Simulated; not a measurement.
# BaZnAsF (P4/nmm): relaxation of cell and atoms with PBEsol

Aim: the relaxation of cell and atoms of BaZnAsF with PBEsol.

Program: an electronic-structure code. These are calculated values, not measurements. Logs are shortened: lines on timing, memory, paths and dates and some standing lists are left out, and cuts for length are marked.

## 1. The structure

The structure is tetragonal, space group P4/nmm (No. 129). The conventional cell has a = 4.299 Å, b = 4.299 Å, c = 9.622 Å, α = 90.00°, β = 90.00°, γ = 90.00°. Ba (site symmetry 4mm) has 4 F at 2.67 Å as nearest neighbours. Around As (site symmetry 4mm) lie 4 Zn at 2.63 Å. Around Zn (site symmetry -4m2) lie 4 As at 2.63 Å. Around F (site symmetry -4m2) lie 4 Ba at 2.67 Å and 4 F at 3.04 Å.

The cell is a database's computed one.

## 2. Relaxation of cell and atoms, PBEsol

File input.yaml:

```yaml
crystal:
  lattice:
    - [4.299233, 0.0, 0.0]
    - [0.0, 4.299233, 0.0]
    - [0.0, 0.0, 9.621694]
  atoms:
    - { symbol: Ba, position: [0.5, 0.0, 0.164513] }
    - { symbol: Ba, position: [0.0, 0.5, 0.835487] }
    - { symbol: As, position: [0.5, 0.0, 0.656611] }
    - { symbol: As, position: [0.0, 0.5, 0.343389] }
    - { symbol: Zn, position: [0.0, 0.0, 0.5] }
    - { symbol: Zn, position: [0.5, 0.5, 0.5] }
    - { symbol: F, position: [0.0, 0.0, 0.0] }
    - { symbol: F, position: [0.5, 0.5, 0.0] }
hamiltonian:
  xc: pbesol
  pseudopotentials: { kind: paw }
kpoints:
  mp_grid: { grid: [6, 6, 3] }
scf:
  occupations: { method: fermi_dirac, width: 0.05 }
output:
  forces: true
  stress: true
  eigenvalues: true
  write_density: true
  write_potential: true
  elf: true
  volumetric_format: npy
relax:
  f_tol: 0.01
  max_steps: 40
  cell: { stress_tol: 0.05 }
```

Potentials or basis: built-in PAW.

Launch:

```sh
$ dft run input.yaml --threads 4 --pin off --max-ram 11264MiB --backend cpu --events-out ev --progress --plain --runs-dir out
```

Log:

```text
Warning: RAYON_NUM_THREADS=4 ignored (pool sized by the plan → 4); use --threads N
Engine: dft, x86_64-unknown-linux-gnu
Pseudopotentials: kind: paw
Pseudopotential: Ba, paw, valence charge 10, recommended cutoff 420 eV (normal), Ba.paw
Pseudopotential: As, paw, valence charge 15, recommended cutoff 420 eV (normal), As.paw
Pseudopotential: Zn, paw, valence charge 12, recommended cutoff 420 eV (normal), Zn.paw
Pseudopotential: F, paw, valence charge 7, recommended cutoff 420 eV (normal), F.paw
Functional definition: PBEsol
  exchange = pbesol_x
  correlation = pbesol_c
Crystal: 8 atoms, lattice volume = 177.842 Å³
Basis set: ecut = 420 eV, 3433 PW (Γ), exchange–correlation on 60×60×144 points (8 copies of the dense FFT grid, shifted against one another)
Bands: 53, of which v1, the nominal top of the filled ones, is band 44 counted from 1 (43 counted from 0)
Symmetry: 16 space group operations
Space group: P4/nmm (ITA 129), of the structure as read, at distance tolerance 5.6e-5 Å
k-points: 20 of 108
Non-local potential: Ba, projectors of the file, l = 0: 3, l = 1: 2, l = 2: 2, l = 3: 2
Non-local potential: As, projectors of the file, l = 0: 2, l = 1: 2, l = 2: 3, l = 3: 1
Non-local potential: Zn, projectors of the file, l = 0: 2, l = 1: 2, l = 2: 3, l = 3: 1
Non-local potential: F, projectors of the file, l = 0: 2, l = 1: 2, l = 2: 1
PAW form: soft (Blöchl's): semilocal exchange-correlation on the pseudo side does not see the compensation charge
PAW frozen core: Ba, regenerated for the run's functional, and the local potential with it (the file was generated under x = pbe(κ = 0.804, μ = 0.2195149727645171), c = pbe(β = 0.06672455060314922))
PAW frozen core: As, regenerated for the run's functional, and the local potential with it (the file was generated under x = pbe(κ = 0.804, μ = 0.2195149727645171), c = pbe(β = 0.06672455060314922))
PAW frozen core: Zn, regenerated for the run's functional, and the local potential with it (the file was generated under x = pbe(κ = 0.804, μ = 0.2195149727645171), c = pbe(β = 0.06672455060314922))
PAW frozen core: F, regenerated for the run's functional, and the local potential with it (the file was generated under x = pbe(κ = 0.804, μ = 0.2195149727645171), c = pbe(β = 0.06672455060314922))
PAW one-centre angular grid: Ba, 194 points (default); XC on 64 Gauss nodes
PAW one-centre angular grid: As, 590 points (default); XC on 64 Gauss nodes
PAW one-centre angular grid: Zn, 590 points (default); XC on 64 Gauss nodes
PAW one-centre angular grid: F, 110 points (default); XC on 64 Gauss nodes
Initial density: superposition of atomic densities (neutral atoms: chi_scale 0, normalization atom), corrected by the library's trained network
Initial wavefunctions: pseudopotential atomic-orbital guess
Functional: x = pbesol(κ = 0.804, μ = 0.12345679012345678), c = pbesol(β = 0.046)
SCF iter   1: F=—  HF=-29523.508273 eV  |F-HF|=—  |Δ(HF+E_count)|=         —  Δρ=7.62e-3  dr2=7.65e-2  ethr=1.77e-3  ⟨swp⟩=9.3  Hψ=4977  notcnv=0  defer=3
preconditioner: auto → Resta (q_TF=auto, 2.426 Å⁻¹)  ε∞=5.3  [insulator: Δε(μ)=0.160 eV  Ē_g=10.462 eV  σ=0.050 eV  W_gap=0.60  n_scr=38 (ndim 8)  ℏωp=21.6 eV  f_vac=0.020  D(μ)=0.35/eV (n_scr^D=0)  ε∞_Penn≈5.3]
SCF iter   2: F=—  HF=-29523.487933 eV  |F-HF|=—  |Δ(HF+E_count)|=   2.03e-2  Δρ=2.00e-3  dr2=8.84e-3  ethr=8.69e-5  ⟨swp⟩=2.0  Hψ=1966  notcnv=0  defer=71
SCF iter   3: F=—  HF=-29523.486916 eV  |F-HF|=—  |Δ(HF+E_count)|=   1.02e-3  Δρ=1.04e-3  dr2=3.27e-3  ethr=1.00e-5  ⟨swp⟩=2.0  Hψ=1418  notcnv=0  defer=71
SCF iter   4: F=—  HF=-29523.487169 eV  |F-HF|=—  |Δ(HF+E_count)|=   2.53e-4  Δρ=9.04e-4  dr2=1.27e-3  ethr=3.71e-6  ⟨swp⟩=2.0  Hψ=1488  notcnv=0  defer=71
SCF iter   5: F=—  HF=-29523.486670 eV  |F-HF|=—  |Δ(HF+E_count)|=   4.99e-4  Δρ=2.14e-4  dr2=7.72e-5  ethr=1.44e-6  ⟨swp⟩=2.0  Hψ=1456  notcnv=0  defer=71
SCF iter   6: F=—  HF=-29523.486611 eV  |F-HF|=—  |Δ(HF+E_count)|=   5.92e-5  Δρ=9.02e-5  dr2=1.10e-5  ethr=8.77e-8  ⟨swp⟩=2.0  Hψ=1868  notcnv=0  defer=71
SCF iter   7: F=—  HF=-29523.486611 eV  |F-HF|=—  |Δ(HF+E_count)|=   4.96e-7  Δρ=1.99e-5  dr2=1.19e-6  ethr=1.26e-8  ⟨swp⟩=2.0  Hψ=1852  notcnv=0  defer=71
SCF iter   8: F=-29523.486611 eV  HF=-29523.486611 eV  |F-HF|=4.07e-9  |Δ(HF+E_count)|=   2.36e-8  Δρ=6.58e-6  dr2=9.73e-8  ethr=1.14e-10  ⟨swp⟩=13.4  Hψ=9121  notcnv=0
SCF 1 converged in 8 iterations: F = -29523.486611 eV  dr2 = 9.73e-8
relax step   1: F+E_penalty+E_count = -29523.48661133 eV  Δ(F+E_penalty+E_count) = +0.000e0 eV  max|allowed force component| = 2.895e-1 eV/Å  Δτ_max = 0.0000 Å  P = -3.945 GPa  Ω = 177.842 Å³  (8 SCF iters, dr2 threshold 1.00e-7 eV, accepted)
Crystal: 8 atoms, lattice volume = 154.830 Å³
Basis set: ecut = 420 eV, 3039 PW (Γ), exchange–correlation on 60×60×144 points (8 copies of the dense FFT grid, shifted against one another)
[... 91 lines left out ...]
SCF iter   5: F=—  HF=-29523.648681 eV  |F-HF|=—  |Δ(HF+E_count)|=   5.72e-8  Δρ=1.25e-5  dr2=1.57e-7  ethr=1.08e-9  ⟨swp⟩=2.0  Hψ=1784  notcnv=0
SCF iter   6: F=-29523.648681 eV  HF=-29523.648681 eV  |F-HF|=5.64e-10  |Δ(HF+E_count)|=   7.01e-8  Δρ=3.80e-6  dr2=1.63e-8  ethr=3.04e-11  ⟨swp⟩=9.7  Hψ=7841  notcnv=0
SCF 8 converged in 6 iterations: F = -29523.648681 eV  dr2 = 1.63e-8
relax step   8: F+E_penalty+E_count = -29523.64868123 eV  Δ(F+E_penalty+E_count) = -4.101e-4 eV  max|allowed force component| = 2.914e-4 eV/Å  Δτ_max = 0.0012 Å  P = -0.002 GPa  Ω = 165.378 Å³  energy of the carried Pulay correction = +3.184e-4 eV  (6 SCF iters, dr2 threshold 2.67e-8 eV, accepted)
iter 1 solved again at ethr=7.95e-7 eV; its pass at ethr=3.10e-3 eV (dr2=7.00e-4 eV) is discarded
SCF iter   1: F=—  HF=-29523.648362 eV  |F-HF|=—  |Δ(HF+E_count)|=         —  Δρ=1.29e-5  dr2=5.68e-8  ethr=7.95e-7  ⟨swp⟩=2.5  Hψ=7095  notcnv=0
eigensolver tolerance schedule: the retry pair's looser diagonalisation over-reported the residual by 12317.46 of it (diagonalisation noise at an unbounded share of the residual, at the tolerance the schedule requests for it); recorded, not acted on — ethr = c·dr2/N_el stays at c = 1.0e-1
preconditioner: auto → Resta (q_TF=auto, 2.456 Å⁻¹)  ε∞=5.3  [insulator: Δε(μ)=0.220 eV  Ē_g=10.795 eV  σ=0.050 eV  W_gap=0.75  n_scr=38 (ndim 8)  ℏωp=22.4 eV  f_vac=0.014  D(μ)=0.20/eV (n_scr^D=0)  ε∞_Penn≈5.3]
SCF iter   2: F=—  HF=-29523.648311 eV  |F-HF|=—  |Δ(HF+E_count)|=   5.07e-5  Δρ=5.83e-6  dr2=1.61e-8  ethr=6.46e-11  ⟨swp⟩=3.2  Hψ=2800  notcnv=0
SCF iter   3: F=—  HF=-29523.648311 eV  |F-HF|=—  |Δ(HF+E_count)|=   1.09e-8  Δρ=1.79e-6  dr2=4.07e-9  ethr=1.83e-11  ⟨swp⟩=2.0  Hψ=1700  notcnv=0
SCF iter   4: F=—  HF=-29523.648311 eV  |F-HF|=—  |Δ(HF+E_count)|=  4.95e-10  Δρ=9.51e-7  dr2=8.89e-10  ethr=4.62e-12  ⟨swp⟩=2.0  Hψ=1647  notcnv=0
SCF iter   5: F=—  HF=-29523.648311 eV  |F-HF|=—  |Δ(HF+E_count)|=  1.31e-10  Δρ=2.79e-7  dr2=2.16e-10  ethr=1.01e-12  ⟨swp⟩=2.0  Hψ=1478  notcnv=0
SCF iter   6: F=-29523.648311 eV  HF=-29523.648311 eV  |F-HF|=3.64e-11  |Δ(HF+E_count)|=  1.53e-10  Δρ=2.23e-7  dr2=6.90e-11  ethr=1.00e-12  ⟨swp⟩=7.7  Hψ=5901  notcnv=0
SCF 9 converged in 6 iterations: F = -29523.648311 eV  dr2 = 6.90e-11
relax step   9: F+E_penalty+E_count = -29523.64831122 eV  Δ(F+E_penalty+E_count) = +3.700e-4 eV  max|allowed force component| = 3.083e-4 eV/Å  Δτ_max = 0.0000 Å  P = -0.004 GPa  Ω = 165.378 Å³  stress off target by 6.67e-3 GPa  SCF on the basis re-selected at this cell (its energy is not comparable with the rows above)  (6 SCF iters)
basis re-selected at this cell: Δ(F+E_penalty+E_count) = +3.700e-4 eV, ΔP = -0.002 GPa vs the last step (what re-selecting the basis moved, of the pressure what is left beyond the Pulay correction that the steps carried, after the strain that the cell walked since its last selection, with what the two solves' SCF thresholds leave and, on support functions, any second-order correction that the steps lacked; it is no measure of the basis error at this ecutwfc). This SCF's stress stands 6.67e-3 GPa from its target on what of the cell is left free (relax.cell.stress_tol is 5.00e-2 GPa) and its largest allowed force component is 3.08e-4 eV/Å (relax.f_tol is 1.00e-2 eV/Å): within both
SCF converged after 6 iterations
Free energy (F): -29523.648311 eV
Harris-Foulkes:  -29523.648311 eV  (|F-HF|=3.64e-11)
Internal energy: -29523.646223 eV  (E = F + TS)
E sigma→0 (E₀):  -29523.647267 eV
Entropy (-TS):   -0.002089 eV (-0.261 meV/atom)
Fermi energy:    9.631186 eV
--- Per-component energies (eV) ---
  E_band       = -489.730756
  E_kinetic    = 1223.967005
  E_local      = -9936.443585  (includes V_loc(G=0)·N_el)
  E_nonlocal   = 156.216313
  E_hartree    = 4671.767911
  E_xc         = -924.088144
  E_vxc        = -743.324537  (∫ρ·V_xc dr)
  E_paw        = -17834.745262  (= ΣΔE_a)
  E_vpaw       = -533.684388  (= ΣTr[D̂ρ^β])
  E_aug_tail   = 0.003304  (compensation charges beyond the density's cutoff)
  E_ewald      = -6884.239082
  E_core_change = 3.915319  (= ΣΔE_core)
  E_smearing   = -0.002089  (= −TS)
  E_closure    = -0.000000  (closes the sum)
  Σ components = -29523.648311   (vs F -29523.648311, Δ=0.00e0)
--- Forces (eV/Å), atoms counted from 1 ---
  atom   1  Ba    -0.00000000     0.00000000     0.00017045
  atom   2  Ba    -0.00000000     0.00000000    -0.00017045
  atom   3  As     0.00000000     0.00000000     0.00030832
  atom   4  As     0.00000000     0.00000000    -0.00030832
  atom   5  Zn     0.00000000     0.00000000     0.00000000
  atom   6  Zn     0.00000000     0.00000000     0.00000000
  atom   7  F      0.00000000     0.00000000     0.00000000
  atom   8  F      0.00000000     0.00000000     0.00000000
  max |Σ_I F_I| component: 3.15e-19 eV/Å
--- Stress (GPa, compression-positive) ---
       -0.003392       0.000000       0.000000
        0.000000      -0.003392       0.000000
        0.000000       0.000000      -0.006674
  P = ⅓ Tr σ = -0.0045 GPa (-0.045 kbar)
--- Band table (eV; the first three rows and the last of 20) ---
  k-point 0: bands = ["-25.2276", "-25.2273", "-25.2238", "-25.2235", "-25.2227", "-25.2227", "-25.2221", "-25.2221", "-25.2133", "-25.2132", "-17.9584", "-17.7189", "-14.1659", "-14.0997", "-3.1972", "-3.1259", "-3.0763", "-3.0763", "-2.8044", "-2.8044", "-1.6390", "-0.7853", "2.1286", "2.2137", "2.2146", "2.2146", "2.3427", "2.5490", "2.5490", "2.6181", "2.7029", "2.9029", "3.7291", "3.8056", "3.8056", "3.8682", "4.6313", "4.6313", "5.3815", "7.2935", "7.2935", "8.7775", "9.4797", "9.4797", "9.6993", "10.9443", "11.4471", "11.6341", "12.8881", "13.8797", "14.4258", "14.5093", "14.5339"]
  k-point 1: bands = ["-25.2276", "-25.2273", "-25.2238", "-25.2235", "-25.2227", "-25.2227", "-25.2221", "-25.2221", "-25.2133", "-25.2132", "-17.9583", "-17.7191", "-14.1658", "-14.0997", "-3.3062", "-3.0763", "-3.0763", "-2.9929", "-2.8043", "-2.8043", "-1.6781", "-0.7665", "2.1286", "2.2038", "2.2120", "2.2120", "2.3675", "2.5490", "2.5490", "2.6171", "2.7029", "2.9029", "3.7304", "3.7457", "3.8153", "3.8153", "4.6244", "4.6244", "5.5758", "7.2946", "7.2946", "8.5475", "9.4704", "9.4704", "9.7809", "10.9989", "11.2381", "11.9495", "13.2814", "13.5275", "14.5211", "14.5598", "14.5721"]
  k-point 2: bands = ["-25.2274", "-25.2271", "-25.2239", "-25.2236", "-25.2227", "-25.2226", "-25.2222", "-25.2222", "-25.2132", "-25.2131", "-17.9238", "-17.7143", "-14.1836", "-14.1295", "-3.2949", "-3.2795", "-3.0420", "-2.9812", "-2.8049", "-2.7972", "-1.5732", "-0.7626", "2.1527", "2.2147", "2.2484", "2.2766", "2.3415", "2.5249", "2.6021", "2.6313", "2.6729", "2.8263", "3.8082", "3.8222", "3.8469", "3.9765", "4.5506", "4.5828", "5.4674", "6.1896", "7.4774", "8.5105", "8.8080", "9.3716", "10.4431", "11.7604", "11.8121", "12.5269", "12.8190", "13.7324", "13.8597", "14.1899", "14.2760"]
  k-point 19: bands = ["-25.2262", "-25.2262", "-25.2241", "-25.2241", "-25.2231", "-25.2231", "-25.2222", "-25.2222", "-25.2128", "-25.2128", "-17.6752", "-17.6752", "-14.3274", "-14.3274", "-3.3506", "-3.3506", "-3.1794", "-3.1794", "-2.9324", "-2.9324", "-0.8535", "-0.8535", "2.1157", "2.1157", "2.4621", "2.4621", "2.5274", "2.5274", "2.6207", "2.6207", "2.6513", "2.6513", "3.8089", "3.8089", "4.3729", "4.3729", "4.6343", "4.6343", "4.8961", "4.8961", "6.8864", "6.8864", "6.9234", "6.9234", "11.8599", "11.8599", "12.4559", "12.4559", "14.2760", "14.2760", "14.9712", "14.9712", "16.3403"]
--- Relaxed structure (7 steps of the walk, 6 accepted, 2 SCFs on fresh bases) ---
  F+E_penalty+E_count = -29523.64831122 eV   max|allowed force component| = 3.083e-4 eV/Å   (the final SCF, on the basis selected at the relaxed cell)
  cell:  # Å, volume = 165.3780 Å³
    - [4.194645589229166, 3.128810309462578e-34, 0.0]
    - [3.128810309462578e-34, 4.194645589229166, 0.0]
    - [0.0, 0.0, 9.399120147794271]
  atoms:
    - { symbol: Ba, position: [0.5, -1.5398989037884493e-35, 0.1645021250444632] }
    - { symbol: Ba, position: [1.5608975252037456e-34, 0.5, 0.835497874955537] }
    - { symbol: As, position: [0.5, -4.19972428305941e-36, 0.6577552903386266] }
    - { symbol: As, position: [-2.694823081629785e-34, 0.5, 0.34224470966137344] }
    - { symbol: Zn, position: [-1.7988819012437786e-34, 6.999540471765675e-36, 0.5] }
    - { symbol: Zn, position: [0.5, 0.5, 0.5] }
    - { symbol: F, position: [3.184790914653382e-34, 6.999540471765675e-36, 1.0008268525205832e-35] }
    - { symbol: F, position: [0.5, 0.5, -7.005787967644083e-35] }
```

Run time: 41 s. Hardware: 4 threads of Intel Xeon Platinum 8488C (Sapphire Rapids), shared host; peak memory 0.76 GiB.

What came out:

- Free energy: -29523.6483 eV
- Relaxed volume: 20.67 Å³/atom
- Relaxed cell: a = 4.195 Å, b = 4.195 Å, c = 9.399 Å, α = 90.00°, β = 90.00°, γ = 90.00°
- Space group after relaxing (to 0.05 Å): P4/nmm (No. 129)
- Energy gained by relaxing: 20.2 meV/atom
- Ionic steps: 8
- Pressure after relaxing: 0.0 GPa
- Band gap on the k mesh: 0.22 eV, direct

Step by step:
| step | energy change (eV) | largest force (eV/Å) | volume (Å³) |
| --- | --- | --- | --- |
| 1 | 0.0000 | 0.2895 | 177.84 |
| 2 | -0.1606 | 0.1622 | 167.65 |
| 3 | -0.1686 | 0.1100 | 164.94 |
| 4 | -0.1695 | 0.0904 | 165.77 |
| 5 | -0.1707 | 0.0019 | 165.66 |
| 6 | -0.1617 | 0.0024 | 165.66 |
| 7 | -0.1621 | 0.0003 | 165.38 |
| 8 | -0.1617 | 0.0003 | 165.38 |

Final structure:
```yaml
crystal:
  lattice:
    - [4.19465, 0.00000, 0.00000]
    - [0.00000, 4.19465, 0.00000]
    - [0.00000, 0.00000, 9.39912]
  atoms:
    - { symbol: Ba, position: [0.50000, 0.00000, 0.16450] }
    - { symbol: Ba, position: [0.00000, 0.50000, 0.83550] }
    - { symbol: As, position: [0.50000, 0.00000, 0.65776] }
    - { symbol: As, position: [0.00000, 0.50000, 0.34224] }
    - { symbol: Zn, position: [0.00000, 0.00000, 0.50000] }
    - { symbol: Zn, position: [0.50000, 0.50000, 0.50000] }
    - { symbol: F, position: [0.00000, 0.00000, 0.00000] }
    - { symbol: F, position: [0.50000, 0.50000, 0.00000] }
```

Caveat: odd divisions of the mesh miss points on the zone boundary, where band edges often lie, so the gap on the mesh can be too wide; the plane-wave basis is chosen anew once the cell has moved, so the energies of steps on either side of that aren't comparable; spin-orbit coupling is left out, which moves the levels of the heavy elements; the PAW data sets come from PBE, with cores solved anew for the run's functional, which leaves a small shift of forces and pressure. A k mesh can miss the band edges.

## 3. The reference run

An earlier run on the cell as given: functional PBEsol; potentials or basis built-in PAW; cutoff 420 eV (not typed: the program's choice for these potentials); k mesh 6 × 6 × 3; occupations fermi-dirac, width 0.05 eV; no spin polarisation.

* Pressure: -3.9 GPa
* Largest force: 0.289 eV/Å
* Band gap on the k mesh: 0.19 eV, direct
